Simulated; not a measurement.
# CuPd (Cmmm): a series of runs

One crystal, CuPd, is run at these levels: LDA; tasks: single point, equation of state.

Everything below comes from runs of the program. Logs are shortened: lines on timing, memory, paths and dates and some standing lists are left out, and cuts for length are marked.

### Step 1. The crystal as given

Symmetry: Cmmm, No. 65, orthorhombic system. The conventional cell has a = 3.035 Å, b = 4.394 Å, c = 4.188 Å, α = 90.00°, β = 90.00°, γ = 90.00°. Pd (site symmetry mmm) has 4 Cu at 2.59 Å and 4 Pd at 2.67 Å as nearest neighbours. Around Cu (site symmetry mmm) lie 4 Pd at 2.59 Å and 4 Cu at 2.67 Å.

The cell comes from a database or a generator and needn't be the stable form of this composition.

### Step 2. Single point, LDA, 13.12 Å³/atom (volume scaled by 0.94)

input.yaml

```yaml
crystal:
  lattice:
    - [1.4863524516, -2.1521212933, 0.0]
    - [1.4863524516, 2.1521212933, 0.0]
    - [0.0, 0.0, 4.1025056437]
  atoms:
    - { symbol: Pd, position: [0.5, 0.5, 0.5] }
    - { symbol: Cu, position: [0.0, 0.0, 0.0] }
hamiltonian:
  xc: lda
  pseudopotentials: { kind: paw }
kpoints:
  mp_grid: { grid: [11, 11, 7] }
scf:
  occupations: { method: fermi_dirac, width: 0.05 }
output:
  forces: true
  stress: true
  eigenvalues: true
```

Potentials or basis: built-in PAW.

Started as:

```console
dft run input.yaml --threads 2 --pin off --max-ram 5632MiB --backend cpu --events-out ev --progress --plain --runs-dir out
```

The program printed:

```text
Warning: RAYON_NUM_THREADS=2 ignored (pool sized by the plan → 2); use --threads N
Engine: dft, x86_64-unknown-linux-gnu
Pseudopotentials: kind: paw
Pseudopotential: Pd, paw, valence charge 18, recommended cutoff 420 eV (normal), Pd.paw
Pseudopotential: Cu, paw, valence charge 19, recommended cutoff 420 eV (normal), Cu.paw
Functional definition: SPW92
  exchange = slater_x
  correlation = pw_c
Crystal: 2 atoms, lattice volume = 26.246 Å³
Basis set: ecut = 420 eV, 503 PW (Γ)
Bands: 23, of which v1, the nominal top of the filled ones, is band 19 counted from 1 (18 counted from 0)
Symmetry: 8 space group operations
Space group: Cmmm (ITA 65), of the structure as read, at distance tolerance 3.0e-5 Å
k-points: 144 of 847
Non-local potential: Pd, projectors of the file, l = 0: 2, l = 1: 2, l = 2: 2, l = 3: 1
Non-local potential: Cu, projectors of the file, l = 0: 3, l = 1: 2, l = 2: 3, l = 3: 1
PAW form: soft (Blöchl's): semilocal exchange-correlation on the pseudo side does not see the compensation charge
PAW frozen core: Pd, regenerated for the run's functional, and the local potential with it (the file was generated under x = pbe(κ = 0.804, μ = 0.2195149727645171), c = pbe(β = 0.06672455060314922))
PAW frozen core: Cu, regenerated for the run's functional, and the local potential with it (the file was generated under x = pbe(κ = 0.804, μ = 0.2195149727645171), c = pbe(β = 0.06672455060314922))
PAW one-centre angular grid: Pd, 590 points (default); XC on 64 Gauss nodes
PAW one-centre angular grid: Cu, 590 points (default); XC on 64 Gauss nodes
Initial density: superposition of atomic densities (neutral atoms: chi_scale 0, normalization atom), corrected by the library's trained network
Initial wavefunctions: pseudopotential atomic-orbital guess
Functional: x = slater, c = lda
SCF iter   1: F=—  HF=-13400.323263 eV  |F-HF|=—  |Δ(HF+E_count)|=         —  Δρ=1.58e-2  dr2=5.36e-2  ethr=1.77e-3  ⟨swp⟩=5.7  Hψ=13567  notcnv=0
preconditioner: auto → none  [metal: Δε(μ)=0.017 eV  Ē_g=10.668 eV  σ=0.050 eV  W_gap=0.08  n_scr=6 (ndim 8)  ℏωp=33.2 eV  f_vac=0.000  D(μ)=1.28/eV (n_scr^D=8)  sad-step TF]
SCF iter   2: F=—  HF=-13400.315672 eV  |F-HF|=—  |Δ(HF+E_count)|=   7.59e-3  Δρ=9.02e-3  dr2=3.34e-2  ethr=1.45e-4  ⟨swp⟩=2.3  Hψ=6097  notcnv=0  defer=30
SCF iter   3: F=—  HF=-13400.310931 eV  |F-HF|=—  |Δ(HF+E_count)|=   4.74e-3  Δρ=2.11e-3  dr2=1.67e-3  ethr=9.03e-5  ⟨swp⟩=2.0  Hψ=3866  notcnv=0  defer=30
SCF iter   4: F=—  HF=-13400.310594 eV  |F-HF|=—  |Δ(HF+E_count)|=   3.37e-4  Δρ=6.35e-4  dr2=1.14e-4  ethr=4.52e-6  ⟨swp⟩=1.5  Hψ=3588  notcnv=0  defer=30
SCF iter   5: F=—  HF=-13400.310577 eV  |F-HF|=—  |Δ(HF+E_count)|=   1.76e-5  Δρ=1.64e-4  dr2=2.45e-6  ethr=3.09e-7  ⟨swp⟩=2.2  Hψ=4763  notcnv=0  defer=30
SCF iter   6: F=—  HF=-13400.310576 eV  |F-HF|=—  |Δ(HF+E_count)|=   1.10e-6  Δρ=2.57e-5  dr2=7.98e-8  ethr=2.70e-10  ⟨swp⟩=4.0  Hψ=14665  notcnv=0
SCF iter   7: F=-13400.310576 eV  HF=-13400.310576 eV  |F-HF|=3.20e-10  |Δ(HF+E_count)|=   1.52e-8  Δρ=2.13e-6  dr2=4.48e-10  ethr=2.16e-10  ⟨swp⟩=4.0  Hψ=9744  notcnv=0
SCF 1 converged in 7 iterations: F = -13400.310576 eV  dr2 = 4.48e-10
SCF converged after 7 iterations
Free energy (F): -13400.310576 eV
Harris-Foulkes:  -13400.310576 eV  (|F-HF|=3.20e-10)
Internal energy: -13400.300730 eV  (E = F + TS)
E sigma→0 (E₀):  -13400.305653 eV
Entropy (-TS):   -0.009846 eV (-4.923 meV/atom)
Fermi energy:    18.165648 eV
--- Per-component energies (eV) ---
  E_band       = -483.439482
  E_kinetic    = 815.726257
  E_local      = -5848.279972  (includes V_loc(G=0)·N_el)
  E_nonlocal   = 619.663948
  E_hartree    = 2522.586527
  E_xc         = -257.056848
  E_vxc        = -327.250282  (∫ρ·V_xc dr)
  E_paw        = -5218.514027  (= ΣΔE_a)
  E_vpaw       = -788.471718  (= ΣTr[D̂ρ^β])
  E_aug_tail   = 0.000398  (compensation charges beyond the density's cutoff)
  E_ewald      = -6035.557408
  E_core_change = 1.130394  (= ΣΔE_core)
  E_smearing   = -0.009846  (= −TS)
  E_closure    = -0.000000  (closes the sum)
  Σ components = -13400.310576   (vs F -13400.310576, Δ=0.00e0)
--- Forces (eV/Å), atoms counted from 1 ---
  atom   1  Pd     0.00000000    -0.00000000     0.00000000
  atom   2  Cu    -0.00000000     0.00000000     0.00000000
  max |Σ_I F_I| component: 9.86e-32 eV/Å
--- Stress (GPa, compression-positive) ---
       -4.556212       0.000000      -0.000000
        0.000000      -4.787495       0.000000
       -0.000000       0.000000      -4.408485
  P = ⅓ Tr σ = -4.5841 GPa (-45.841 kbar)
--- Band table (eV; the first three rows and the last of 144) ---
  k-point 0: bands = ["-92.9205", "-65.7619", "-50.7581", "-50.7364", "-50.6891", "-31.5131", "-31.4081", "-31.3095", "10.0124", "13.0002", "14.2065", "15.2561", "15.4605", "15.7292", "16.6107", "16.6190", "17.1233", "17.4767", "18.2276", "19.1474", "25.3493", "33.8428", "34.9832"]
  k-point 1: bands = ["-92.9205", "-65.7619", "-50.7580", "-50.7363", "-50.6891", "-31.5139", "-31.4082", "-31.3095", "10.2244", "13.0169", "14.2396", "15.3713", "15.4804", "15.6883", "16.5616", "16.6151", "17.0561", "17.4677", "18.0447", "18.2673", "26.5574", "34.0767", "35.3923"]
  k-point 2: bands = ["-92.9205", "-65.7620", "-50.7577", "-50.7363", "-50.6892", "-31.5155", "-31.4084", "-31.3095", "10.8333", "12.9797", "14.3217", "15.5109", "15.5889", "15.7013", "16.4037", "16.6062", "16.7784", "16.9190", "17.4476", "17.5676", "29.0968", "34.7446", "36.5294"]
  k-point 143: bands = ["-92.9138", "-65.6908", "-50.7592", "-50.7502", "-50.7451", "-31.7795", "-31.5947", "-31.4423", "13.1305", "13.7175", "14.7182", "15.1871", "15.4441", "16.2070", "16.2579", "16.7658", "17.0737", "18.6759", "21.3614", "22.7001", "24.4607", "27.2429", "30.0378"]
```

Run time: 0.93 s. Hardware: 2 threads of AMD EPYC 9R45 (Zen 5), shared host; peak memory 0.43 GiB.

What came out:

```
Free energy            : -13400.3106 eV
Pressure               : -4.6 GPa
Band gap on the k mesh : none (metal or under the smearing width)
```

Caveat: the PAW data sets come from PBE, with cores solved anew for the run's functional, which leaves a small shift of forces and pressure.

### Step 3. Single point, LDA, 13.40 Å³/atom (volume scaled by 0.96)

Edit input.yaml of step 2 so:

```diff
@@ -2,5 +2,5 @@
   lattice:
-    - [1.4863524516, -2.1521212933, 0.0]
-    - [1.4863524516, 2.1521212933, 0.0]
-    - [0.0, 0.0, 4.1025056437]
+    - [1.4968200672, -2.1672775764, 0.0]
+    - [1.4968200672, 2.1672775764, 0.0]
+    - [0.0, 0.0, 4.1313974804]
   atoms:
```

Potentials or basis: built-in PAW.

Started as:

```console
dft run input.yaml --threads 2 --pin off --max-ram 5632MiB --backend cpu --events-out ev --progress --plain --runs-dir out
```

Wall time 0.95 s (2 threads of AMD EPYC 9R45 (Zen 5), shared host); peak memory 0.4 GiB.

The run converged. Its results:

```
Free energy            : -13400.2883 eV
Pressure               : -8.1 GPa
Band gap on the k mesh : none (metal or under the smearing width)
```

Caveat: the PAW data sets come from PBE, with cores solved anew for the run's functional, which leaves a small shift of forces and pressure.

### Step 4. Single point, LDA, 13.68 Å³/atom (volume scaled by 0.98)

Edit input.yaml of step 3 so:

```diff
@@ -2,5 +2,5 @@
   lattice:
-    - [1.4968200672, -2.1672775764, 0.0]
-    - [1.4968200672, 2.1672775764, 0.0]
-    - [0.0, 0.0, 4.1313974804]
+    - [1.5071432905, -2.1822247906, 0.0]
+    - [1.5071432905, 2.1822247906, 0.0]
+    - [0.0, 0.0, 4.1598907772]
   atoms:
```

Started as:

```console
dft run input.yaml --threads 2 --pin off --max-ram 5632MiB --backend cpu --events-out ev --progress --plain --runs-dir out
```

Wall time 0.96 s (2 threads of AMD EPYC 9R45 (Zen 5), shared host); peak memory 0.43 GiB.

It converged, with:

```
Free energy            : -13400.2547 eV
Pressure               : -11.2 GPa
Band gap on the k mesh : none (metal or under the smearing width)
```

Caveat: the PAW data sets come from PBE, with cores solved anew for the run's functional, which leaves a small shift of forces and pressure.

### Step 5. Single point, LDA, 13.96 Å³/atom

Edit input.yaml of step 4 so:

```diff
@@ -2,5 +2,5 @@
   lattice:
-    - [1.5071432905, -2.1822247906, 0.0]
-    - [1.5071432905, 2.1822247906, 0.0]
-    - [0.0, 0.0, 4.1598907772]
+    - [1.517327, -2.19697, 0.0]
+    - [1.517327, 2.19697, 0.0]
+    - [0.0, 0.0, 4.187999]
   atoms:
```

Started as:

```console
dft run input.yaml --threads 2 --pin off --max-ram 5632MiB --backend cpu --events-out ev --progress --plain --runs-dir out
```

It took 0.96 s on 2 threads of AMD EPYC 9R45 (Zen 5), shared host; peak memory 0.4 GiB.

Results (log left out):

| Quantity | Value |
| --- | --- |
| Free energy | -13400.2111 eV |
| Pressure | -13.8 GPa |
| Band gap on the k mesh | none (metal or under the smearing width) |

Caveat: the PAW data sets come from PBE, with cores solved anew for the run's functional, which leaves a small shift of forces and pressure.

### Step 6. Single point, LDA, 14.24 Å³/atom (volume scaled by 1.02)

Edit input.yaml of step 5 so:

```diff
@@ -2,5 +2,5 @@
   lattice:
-    - [1.517327, -2.19697, 0.0]
-    - [1.517327, 2.19697, 0.0]
-    - [0.0, 0.0, 4.187999]
+    - [1.527375816, -2.2115198942, 0.0]
+    - [1.527375816, 2.2115198942, 0.0]
+    - [0.0, 0.0, 4.215734901]
   atoms:
@@ -19 +19,5 @@
   eigenvalues: true
+  write_density: true
+  write_potential: true
+  elf: true
+  volumetric_format: npy
```

Potentials or basis: built-in PAW.

Started as:

```console
dft run input.yaml --threads 2 --pin off --max-ram 5632MiB --backend cpu --events-out ev --progress --plain --runs-dir out
```

Wall time 1.3 s (2 threads of AMD EPYC 9R45 (Zen 5), shared host); peak memory 0.44 GiB.

Results (log left out):

```yaml
Free_energy: -13400.1587 eV
Pressure: -16.1 GPa
Band_gap_on_the_k_mesh: none (metal or under the smearing width)
```

Caveat: the PAW data sets come from PBE, with cores solved anew for the run's functional, which leaves a small shift of forces and pressure.

### Step 7. Single point, LDA, 14.52 Å³/atom (volume scaled by 1.04)

input.yaml

```yaml
crystal:
  lattice:
    - [1.5372941187, -2.2258808154, 0.0]
    - [1.5372941187, 2.2258808154, 0.0]
    - [0.0, 0.0, 4.24311057]
  atoms:
    - { symbol: Pd, position: [0.5, 0.5, 0.5] }
    - { symbol: Cu, position: [0.0, 0.0, 0.0] }
hamiltonian:
  xc: lda
  pseudopotentials: { kind: paw }
kpoints:
  mp_grid: { grid: [11, 11, 7] }
scf:
  occupations: { method: fermi_dirac, width: 0.05 }
output:
  forces: true
  stress: true
  eigenvalues: true
```

Started as:

```console
dft run input.yaml --threads 2 --pin off --max-ram 5632MiB --backend cpu --events-out ev --progress --plain --runs-dir out
```

Wall time 0.93 s (2 threads of AMD EPYC 9R45 (Zen 5), shared host); peak memory 0.43 GiB.

It converged, with:

| Quantity | Value |
| --- | --- |
| Free energy | -13400.0989 eV |
| Pressure | -18.2 GPa |
| Band gap on the k mesh | none (metal or under the smearing width) |

Caveat: the PAW data sets come from PBE, with cores solved anew for the run's functional, which leaves a small shift of forces and pressure.

### Step 8. Single point, LDA, 14.80 Å³/atom (volume scaled by 1.06)

Edit input.yaml of step 7 so:

```diff
@@ -2,5 +2,5 @@
   lattice:
-    - [1.5372941187, -2.2258808154, 0.0]
-    - [1.5372941187, 2.2258808154, 0.0]
-    - [0.0, 0.0, 4.24311057]
+    - [1.547086065, -2.2400587825, 0.0]
+    - [1.547086065, 2.2400587825, 0.0]
+    - [0.0, 0.0, 4.2701374807]
   atoms:
@@ -19 +19,5 @@
   eigenvalues: true
+  write_density: true
+  write_potential: true
+  elf: true
+  volumetric_format: npy
```

Started as:

```console
dft run input.yaml --threads 2 --pin off --max-ram 5632MiB --backend cpu --events-out ev --progress --plain --runs-dir out
```

Wall time 1.3 s (2 threads of AMD EPYC 9R45 (Zen 5), shared host); peak memory 0.44 GiB.

The run converged. Its results:

```yaml
Free_energy: -13400.0325 eV
Pressure: -19.9 GPa
Band_gap_on_the_k_mesh: none (metal or under the smearing width)
```

Caveat: the PAW data sets come from PBE, with cores solved anew for the run's functional, which leaves a small shift of forces and pressure.

### Step 9. Equation of state, LDA

Potentials or basis: built-in PAW.

No new run: the results of the series are fitted here.

Results:

```yaml
Equilibrium_volume: "12.81 Å³/atom (rough: see the caveat)"
Bulk_modulus_at_fixed_shape_and_positions: 201 GPa (rough)
```

Energy against volume, from the lowest point:
```tsv
volume (Å³/atom)	energy (meV/atom)
13.123	0.00
13.402	11.11
13.682	27.95
13.961	49.76
14.240	75.92
14.519	105.84
14.798	139.04
```

Caveat: the minimum lies near or beyond the end of the volumes run; the cell was scaled at fixed shape and fractional positions, which overstates the stiffness of a crystal with free parameters, most of all of layers and chains.
